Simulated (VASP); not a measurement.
Input of a VASP 6.6.1 run:

INCAR

```
PREC     = Accurate       # precision mode
ENCUT    = 520            # plane-wave cutoff, eV
EDIFF    = 1E-7           # SCF threshold, eV
ISMEAR   = -1             # smearing method
SIGMA    = 0.05           # smearing width, eV
LREAL    = F              # projectors in reciprocal space
LASPH    = T              # aspherical terms in the spheres
NELM     = 150            # most SCF steps
ALGO     = Normal         # electronic algorithm
ISIF     = 2              # what is computed and relaxed
LWAVE    = F              # write WAVECAR
LCHARG   = T              # write CHGCAR
ISPIN    = 2              # spin polarisation
MAGMOM   = 0 0 3 -3 0 0 0 0 0 0 # initial moments
LORBIT   = 11             # projections on sites
LMAXMIX  = 4              # l up to which the mixer works
LDAU     = T              # DFT+U
LDAUTYPE = 2            
LDAUL    = -1 2 -1        # shell
LDAUU    = 0 6 0          # U, eV
LDAUJ    = 0 0 0        
LDAUPRINT= 1            
GGA      = PE             # functional
LELF     = T              # ELF
LVHAR    = T
```

Contents of KPOINTS:

```
regular mesh
0
Gamma
  5 5 5
```

The input POSCAR:

```
FeBiO3
1.0
    2.7938000000      1.6130011821      4.6223333333
   -2.7938000000      1.6130011821      4.6223333333
    0.0000000000     -3.2260023641      4.6223333333
Bi Fe O
2 2 6
Direct
    0.5000000000      0.5000000000      0.5000000000
    0.0000000000      0.0000000000      0.0000000000
    0.2788000000      0.2788000000      0.2788000000
    0.7788000000      0.7788000000      0.7788000000
    0.5577000000      0.1027000000      0.9767000000
    0.1027000000      0.9767000000      0.5577000000
    0.9767000000      0.5577000000      0.1027000000
    0.0577000000      0.4767000000      0.6027000000
    0.6027000000      0.0577000000      0.4767000000
    0.4767000000      0.6027000000      0.0577000000
```

Potentials or basis: VASP PAW PBE potentials, release 64 (Bi_d, Fe, O).

Launch:

```sh
$ cat potpaw_PBE.64/Bi_d/POTCAR potpaw_PBE.64/Fe/POTCAR potpaw_PBE.64/O/POTCAR > POTCAR
$ mpirun -np 1 vasp_std > vasp.out
```

(1) Estimate the largest force.

(2) Estimate the site moments.

(3) What does it give for the net moment?

Answers

(1) 0.409 eV/Å.

(2) Bi -0.00, +0.00; Fe +4.34, -4.34; O +0.04, -0.04 μB.

(3) 0.00 μB per cell.

Timing: the PBE+U single point behind this (10 atoms in its input) took 3.6 min of wall time on one MPI rank of Intel Xeon 6975P-C (Granite Rapids). The host was shared with other jobs.
